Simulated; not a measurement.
**SrN2: response to strain**

SrN2 is deformed so: equal xx and yy strain of -1 %. What stress and forces result, by LAPW, PAW and all-electron datasets made for the crystal?

Program: an electronic-structure code. Level of theory: DFT PBEsol, scalar-relativistic. These are calculated values, not measurements.

## (1) Starting point

It takes space group I4/mmm (No. 139, tetragonal). Conventional cell: a = 3.812 Å, b = 3.812 Å, c = 6.283 Å, α = 90.00°, β = 90.00°, γ = 90.00°. Sr (site symmetry 4/mmm) has 10 N at 2.53 to 2.76 Å in its first shell of neighbours. N (site symmetry 4mm) is surrounded by 1 N at 1.23 Å.

Coordinates:

```cif
data_structure
_symmetry_space_group_name_H-M 'P 1'
_symmetry_Int_Tables_number 1
_cell_length_a 4.1392
_cell_length_b 4.1392
_cell_length_c 4.1392
_cell_angle_alpha 125.166
_cell_angle_beta 125.166
_cell_angle_gamma 81.263
_cell_volume 45.64
loop_
_atom_site_label
_atom_site_type_symbol
_atom_site_fract_x
_atom_site_fract_y
_atom_site_fract_z
_atom_site_occupancy
Sr1 Sr 0.00000 0.00000 0.00000 1
N1 N 0.40240 0.40240 0.00000 1
N2 N 0.59760 0.59760 0.00000 1
```

Atoms are numbered in the order of the input: Sr1, N2, N3.

## (2) The deformed structure

Space group I4/mmm before, I4/mmm after.

## (3) Full-potential LAPW

input.yaml reads:

```yaml
crystal:
  lattice:
    - [-1.8868905, 1.8868905, 3.1413]
    - [1.8868905, -1.8868905, 3.1413]
    - [1.8868905, 1.8868905, -3.1413]
  atoms:
    - { symbol: Sr, position: [0.0, 0.0, 0.0] }
    - { symbol: "N", position: [0.4024, 0.4024, 0.0] }
    - { symbol: "N", position: [0.5976, 0.5976, 0.0] }
kpoints:
  mp_grid: { grid: [11, 11, 11] }
  band_path:
    path:
      - [0.0, 0.0, 0.0]
      - [0.0, 0.0, 0.5]
      - [0.25, 0.25, 0.25]
      - [0.0, 0.5, 0.0]
      - [0.0, 0.0, 0.0]
      - [0.5, 0.5, -0.5]
      - [0.3402016695, 0.6597983305, -0.3402016695]
      - [-0.3402016695, 0.3402016695, 0.3402016695]
      - [0.0, 0.0, 0.0]
    npoints: 5
scf:
  occupations: { method: fermi_dirac, width: 0.01 }
hamiltonian:
  xc: pbesol
  pseudopotentials: { kind: all_electron, lapw: { basis_error: 0.0005 } }
output:
  forces: true
  stress: true
  eigenvalues: true
```

On the command line:

```bash
dft run input.yaml --threads 1 --pin off --max-ram 4096MiB --backend cpu --events-out ev --progress --plain --runs-dir out
```

Standard output (excerpt; [...] marks lines left out):

```text
LAPW: plane waves up to 14.951 Å⁻¹, error target 5.0e-4 eV per atom; small_component_spin mean_spin; N in spheres of 0.613 Å, 7 of its electrons in bands, Dirac shells []; Sr in spheres of 0.819 Å, 28 of its electrons in bands, Dirac shells []
[...]
Pseudopotentials: kind: all_electron
Pseudopotential: Sr, LAPW, valence charge 28, Koelling and Harmon's equation, gaussian nucleus
Pseudopotential: N, LAPW, valence charge 7, Koelling and Harmon's equation, gaussian nucleus
Functional definition: PBEsol
[...]
Crystal: 3 atoms, lattice volume = 44.737 Å³
Basis set: ecut = 851.6549060063202 eV, 2471 PW (Γ), FFT grids on a1+a3, a2+a3, a3, exchange–correlation at level 2
Bands: 26, of which v1, the nominal top of the filled ones, is band 21 counted from 1 (20 counted from 0)
Symmetry: 16 space group operations
Space group: I4/mmm (ITA 139), of the structure as read, at distance tolerance 3.5e-5 Å
k-points: 126 of 1331
[...]
SCF iter   1: F=—  HF=-89439.323492 eV  |F-HF|=—  |Δ(HF+E_count)|=         —  Δρ=7.90e-2  dr2=3.42e0  ethr=8.10e-3  ⟨swp⟩=2.1  Hψ=20899  notcnv=0
[...]
the basis was enlarged: its passes take 92.3 KiB over the memory plan, 1 of 1 planned eigensolver slots
[...]
SCF iter   9: F=-89438.175818 eV  HF=-89438.175818 eV  |F-HF|=1.50e-8  |Δ(HF+E_count)|=   2.76e-7  Δρ=7.92e-6  dr2=3.33e-8  ethr=1.06e-9  ⟨swp⟩=3.0  Hψ=8830  notcnv=0
[...]
NSCF: frozen V_eff on 41 k-points
SCF converged after 9 iterations
Free energy (F): -89438.175818 eV
[...]
E sigma→0 (E₀):  -89438.175566 eV
Entropy (-TS):   -0.000504 eV (-0.168 meV/atom)
Fermi energy:    10.970010 eV
[...]
--- Forces (eV/Å), atoms counted from 1 ---
  atom   1  Sr    -0.00000000    -0.00000000    -0.00000000
  atom   2  N      0.00000000     0.00000000    -1.37907307
  atom   3  N     -0.00000000     0.00000000     1.37907307
[...]
--- Stress (GPa, compression-positive) ---
       -0.177210       0.000000       0.000000
        0.000000      -0.177210       0.000000
        0.000000       0.000000       1.654559
  P = ⅓ Tr σ = 0.4334 GPa (4.334 kbar)
--- Band table (eV; the first three rows and the last of 126) ---
  k-point 0: bands = ["-366.0570", "-366.0473", "-316.3441", "-238.9597", "-238.9597", "-238.9150", "-111.1661", "-111.1638", "-111.1292", "-111.1292", "-111.1228", "-24.2699", "-11.3055", "-6.2825", "-6.2825", "-6.1076", "0.9930", "3.2361", "4.4936", "4.4936", "9.9686", "9.9686", [...]
[...]
```

Run time: 3.3 min. Hardware: 1 thread of Arm Neoverse V2, shared host; peak memory 1.6 GiB.

Read from it: pressure 0.43 GPa; no gap; largest force 1.379 eV/Å.

## (4) PAW with frozen cores

input.yaml reads:

```yaml
crystal:
  lattice:
    - [-1.8868905, 1.8868905, 3.1413]
    - [1.8868905, -1.8868905, 3.1413]
    - [1.8868905, 1.8868905, -3.1413]
  atoms:
    - { symbol: Sr, position: [0.0, 0.0, 0.0] }
    - { symbol: "N", position: [0.4024, 0.4024, 0.0] }
    - { symbol: "N", position: [0.5976, 0.5976, 0.0] }
kpoints:
  mp_grid: { grid: [11, 11, 11] }
scf:
  occupations: { method: fermi_dirac, width: 0.01 }
hamiltonian:
  xc: pbesol
  pseudopotentials: { kind: paw }
output:
  forces: true
  stress: true
  eigenvalues: true
  efg: { contact_densities: true }
```

On the command line:

```bash
dft run input.yaml --threads 1 --pin off --max-ram 4096MiB --backend cpu --events-out ev --progress --plain --runs-dir out
```

Standard output:

```text
Sr: output.efg is read without spin–orbit coupling, which moves field gradients at and beside such atoms by some per cent and up to a factor of two; PAW files take it under magnetization.noncollinear and magnetization.spin_orbit
Engine: dft
Pseudopotentials: kind: paw
Pseudopotential: Sr, paw, valence charge 10, recommended cutoff 420 eV (normal)
Pseudopotential: N, paw, valence charge 5, recommended cutoff 420 eV (normal)
Functional definition: PBEsol
  exchange = pbesol_x
  correlation = pbesol_c
Crystal: 3 atoms, lattice volume = 44.737 Å³
Basis set: ecut = 420 eV, 855 PW (Γ), exchange–correlation on 60×60×60 points (8 copies of the dense FFT grid, shifted against one another)
Bands: 14, of which v1, the nominal top of the filled ones, is band 10 counted from 1 (9 counted from 0)
Symmetry: 16 space group operations
Space group: I4/mmm (ITA 139), of the structure as read, at distance tolerance 3.5e-5 Å
k-points: 126 of 1331
Non-local potential: Sr, projectors of the file, l = 0: 3, l = 1: 2, l = 2: 2
Non-local potential: N, projectors of the file, l = 0: 2, l = 1: 2, l = 2: 1
PAW form: soft (Blöchl's): semilocal exchange-correlation on the pseudo side does not see the compensation charge
PAW frozen core: Sr, regenerated for the run's functional, and the local potential with it (the file was generated under x = pbe(κ = 0.804, μ = 0.2195149727645171), c = pbe(β = 0.06672455060314922))
PAW frozen core: N, regenerated for the run's functional, and the local potential with it (the file was generated under x = pbe(κ = 0.804, μ = 0.2195149727645171), c = pbe(β = 0.06672455060314922))
PAW one-centre angular grid: Sr, 110 points (default); XC on 64 Gauss nodes
PAW one-centre angular grid: N, 110 points (default); XC on 64 Gauss nodes
Initial density: superposition of atomic densities (neutral atoms: chi_scale 0, normalization atom), corrected by the library's trained network
Initial wavefunctions: pseudopotential atomic-orbital guess
Functional: x = pbesol(κ = 0.804, μ = 0.12345679012345678), c = pbesol(β = 0.046)
SCF iter   1: F=—  HF=-4251.019668 eV  |F-HF|=—  |Δ(HF+E_count)|=         —  Δρ=1.07e-2  dr2=5.24e-2  ethr=1.77e-3  ⟨swp⟩=7.2  Hψ=12759  notcnv=0
preconditioner: auto → Kerker (q_TF=auto, 2.386 Å⁻¹)  [metal: Δε(μ)=0.017 eV  Ē_g=15.345 eV  σ=0.010 eV  W_gap=0.36  n_scr=14 (ndim 8)  ℏωp=23.6 eV  f_vac=0.000  D(μ)=1.39/eV (n_scr^D=14)]
SCF iter   2: F=—  HF=-4251.006909 eV  |F-HF|=—  |Δ(HF+E_count)|=   1.28e-2  Δρ=3.33e-3  dr2=6.43e-3  ethr=2.62e-4  ⟨swp⟩=2.6  Hψ=3687  notcnv=0  defer=11
SCF iter   3: F=—  HF=-4251.005801 eV  |F-HF|=—  |Δ(HF+E_count)|=   1.11e-3  Δρ=9.36e-4  dr2=2.20e-4  ethr=3.21e-5  ⟨swp⟩=2.1  Hψ=2863  notcnv=0  defer=19
SCF iter   4: F=—  HF=-4251.005875 eV  |F-HF|=—  |Δ(HF+E_count)|=   7.44e-5  Δρ=2.13e-4  dr2=3.25e-5  ethr=1.10e-6  ⟨swp⟩=2.7  Hψ=3030  notcnv=0  defer=19
SCF iter   5: F=—  HF=-4251.005877 eV  |F-HF|=—  |Δ(HF+E_count)|=   1.83e-6  Δρ=5.26e-5  dr2=9.07e-7  ethr=1.62e-7  ⟨swp⟩=2.0  Hψ=2378  notcnv=0  defer=19
SCF iter   6: F=-4251.005878 eV  HF=-4251.005878 eV  |F-HF|=1.01e-8  |Δ(HF+E_count)|=   6.04e-7  Δρ=1.13e-5  dr2=5.91e-8  ethr=5.00e-10  ⟨swp⟩=7.9  Hψ=9691  notcnv=0
SCF 1 converged in 6 iterations: F = -4251.005878 eV  dr2 = 5.91e-8
SCF converged after 6 iterations
Free energy (F): -4251.005878 eV
Harris-Foulkes:  -4251.005878 eV  (|F-HF|=1.01e-8)
Internal energy: -4251.005373 eV  (E = F + TS)
E sigma→0 (E₀):  -4251.005625 eV
Entropy (-TS):   -0.000505 eV (-0.168 meV/atom)
Fermi energy:    9.816549 eV
--- Per-component energies (eV) ---
  E_band       = -86.659913
  E_kinetic    = 505.731580
  E_local      = -1024.148954  (includes V_loc(G=0)·N_el)
  E_nonlocal   = 296.083128
  E_hartree    = 263.894829
  E_xc         = -290.011660
  E_vxc        = -312.586521  (∫ρ·V_xc dr)
  E_paw        = -2889.068194  (= ΣΔE_a)
  E_vpaw       = -79.526879  (= ΣTr[D̂ρ^β])
  E_aug_tail   = 0.000189  (compensation charges beyond the density's cutoff)
  E_ewald      = -1113.676836
  E_core_change = 0.190545  (= ΣΔE_core)
  E_smearing   = -0.000505  (= −TS)
  E_closure    = 0.000000  (closes the sum)
  Σ components = -4251.005878   (vs F -4251.005878, Δ=0.00e0)
--- Forces (eV/Å), atoms counted from 1 ---
  atom   1  Sr     0.00000000     0.00000000    -0.00000000
  atom   2  N      0.00000000     0.00000000    -1.34771358
  atom   3  N      0.00000000     0.00000000     1.34771358
  max |Σ_I F_I| component: 6.66e-16 eV/Å
--- Stress (GPa, compression-positive) ---
       -0.203148       0.000000       0.000000
        0.000000      -0.203148       0.000000
        0.000000       0.000000       1.538274
  P = ⅓ Tr σ = 0.3773 GPa (3.773 kbar)
--- PAW observables at the nuclei: V_zz in 10²¹ V/m², potentials from the cell's mean, atoms counted from 1 ---
  atom   1  Sr V_zz =   -10.138789   η = 0.0000   by run symmetry: allowed
            electrostatic potential = -5510.065473 V   contact ρ = 400376.180344 e/Å³
  atom   2  N  V_zz =    -1.592161   η = 0.0000   by run symmetry: allowed
            electrostatic potential = -514.144899 V   contact ρ = 1407.101767 e/Å³
  atom   3  N  V_zz =    -1.592161   η = 0.0000   by run symmetry: allowed
            electrostatic potential = -514.144899 V   contact ρ = 1407.101767 e/Å³
--- Band table (eV; the first three rows and the last of 126) ---
  k-point 0: bands = ["-25.4255", "-12.4436", "-7.4378", "-7.4378", "-7.2623", "-0.1566", "2.0793", "3.3390", "3.3390", "8.8167", "8.8167", "11.7260", "12.1945", "14.5401"]
  k-point 1: bands = ["-25.4179", "-12.4757", "-7.4670", "-7.3875", "-7.2790", "-0.1823", "2.0776", "3.1482", "3.3183", "8.6350", "9.0729", "12.0592", "12.5506", "14.8846"]
  k-point 2: bands = ["-25.3977", "-12.5323", "-7.5451", "-7.3362", "-7.3253", "-0.2313", "2.0459", "2.9150", "3.2813", "8.1980", "9.7312", "12.9925", "13.2514", "15.7780"]
  k-point 125: bands = ["-25.3744", "-12.4174", "-7.9693", "-7.5615", "-7.5599", "-0.3869", "3.0380", "3.0853", "3.7277", "10.3627", "11.0562", "11.1260", "13.7915", "15.5009"]
```

Run time: 4.8 s. Hardware: 1 thread of Arm Neoverse V2, shared host; peak memory 0.37 GiB.

Result: pressure 0.38 GPa; no gap; largest force 1.348 eV/Å; Vzz Sr1 -10.14 (η = 0.00), N2 -1.59 (η = 0.00) (10²¹ V/m²).

## (5) All-electron PAW on datasets made for the crystal

Changes to input.yaml since step 4:

```diff
@@ -15,3 +15,3 @@
   xc: pbesol
-  pseudopotentials: { kind: paw }
+  pseudopotentials: { kind: all_electron, datasets: crystal }
 output:
```

On the command line:

```bash
dft run input.yaml --threads 1 --pin off --max-ram 4096MiB --backend cpu --events-out ev --progress --plain --runs-dir out
```

Standard output (excerpt; [...] marks lines left out):

```text
[...]
Sr: output.efg is read without spin–orbit coupling, which moves field gradients at and beside such atoms by some per cent and up to a factor of two; PAW files take it under magnetization.noncollinear and magnetization.spin_orbit
[...]
Pseudopotentials: kind: all_electron
Pseudopotential: Sr, paw, valence charge 10, recommended cutoff 940 eV (normal), Koelling and Harmon's equation, gaussian nucleus
Pseudopotential: N, paw, valence charge 5, recommended cutoff 940 eV (normal), Koelling and Harmon's equation, gaussian nucleus
Functional definition: PBEsol
[...]
Crystal: 3 atoms, lattice volume = 44.737 Å³
Basis set: ecut = 940 eV, 2951 PW (Γ), exchange–correlation on 90×90×90 points (8 copies of the dense FFT grid, shifted against one another)
Bands: 14, of which v1, the nominal top of the filled ones, is band 10 counted from 1 (9 counted from 0)
Symmetry: 16 space group operations
[...]
  atom   3  N      0.00000000     0.00000000     1.37896924
[...]
--- Stress (GPa, compression-positive) ---
       -0.176808       0.000000       0.000000
        0.000000      -0.176808       0.000000
        0.000000      -0.000000       1.655731
  P = ⅓ Tr σ = 0.4340 GPa (4.340 kbar)
--- PAW observables at the nuclei: V_zz in 10²¹ V/m², potentials from the cell's mean, atoms counted from 1 ---
  atom   1  Sr V_zz =    -9.978599   η = 0.0000   by run symmetry: allowed
            electrostatic potential = -5508.171474 V   contact ρ = 400442.461356 e/Å³
  atom   2  N  V_zz =    -1.846697   η = 0.0000   by run symmetry: allowed
            electrostatic potential = -513.327933 V   contact ρ = 1407.315725 e/Å³
  atom   3  N  V_zz =    -1.846697   η = 0.0000   by run symmetry: allowed
            electrostatic potential = -513.327933 V   contact ρ = 1407.315725 e/Å³
--- Band table (eV; the first three rows and the last of 126) ---
  k-point 0: bands = ["-24.2700", "-11.3056", "-6.2826", "-6.2826", "-6.1078", "0.9930", "3.2360", "4.4935", "4.4935", "9.9685", "9.9685", "12.8791"]
[...]
```

Wall time 52 s (1 thread of Arm Neoverse V2, shared host); peak memory 1.3 GiB.

Read from it: pressure 0.43 GPa; no gap; largest force 1.379 eV/Å; Vzz Sr1 -9.98 (η = 0.00), N2 -1.85 (η = 0.00) (10²¹ V/m²).

## (6) Side by side

Stress (GPa, compression positive):

```tsv
method	xx	yy	zz	yz	xz	xy
LAPW	-0.18	-0.18	1.65	0.00	0.00	0.00
PAW	-0.20	-0.20	1.54	0.00	0.00	0.00
crystal datasets	-0.18	-0.18	1.66	0.00	0.00	0.00
```

Forces (eV/Å):

```tsv
atom	LAPW x	LAPW y	LAPW z	PAW x	PAW y	PAW z	crystal datasets x	crystal datasets y	crystal datasets z
Sr1	0.000	0.000	0.000	0.000	0.000	0.000	0.000	0.000	0.000
N2	0.000	0.000	-1.379	0.000	0.000	-1.348	0.000	0.000	-1.379
N3	0.000	0.000	1.379	0.000	0.000	1.348	0.000	0.000	1.379
```

```
          method  pressure (GPa)  largest force (eV/Å)  Vzz Sr1 (10²¹ V/m²)  Vzz N2 (10²¹ V/m²)  SCF cycles, by the record's count
            LAPW            0.43                 1.379                    –                   –                                  9
             PAW            0.38                 1.348               -10.14               -1.59                                  6
crystal datasets            0.43                 1.379                -9.98               -1.85                                  9
```

## (7) What came out

| quantity | value |
| --- | --- |
| pressure | LAPW 0.43, PAW 0.38, crystal datasets 0.43 GPa |
| largest shear or deviatoric stress (LAPW) | 1.22 GPa |

In words: The largest part of the stress beyond the pressure is 1.22 GPa in size, in the zz component; the atoms are carried along and not relaxed. No run of the undeformed cell stands beside it, so pressure and stress hold what the given cell had before the change, as far as its symmetry allows. PAW: stress within 0.12 GPa of LAPW, forces within 32 meV/Å. Crystal datasets: stress within 0.01 GPa of LAPW, forces within 1 meV/Å.
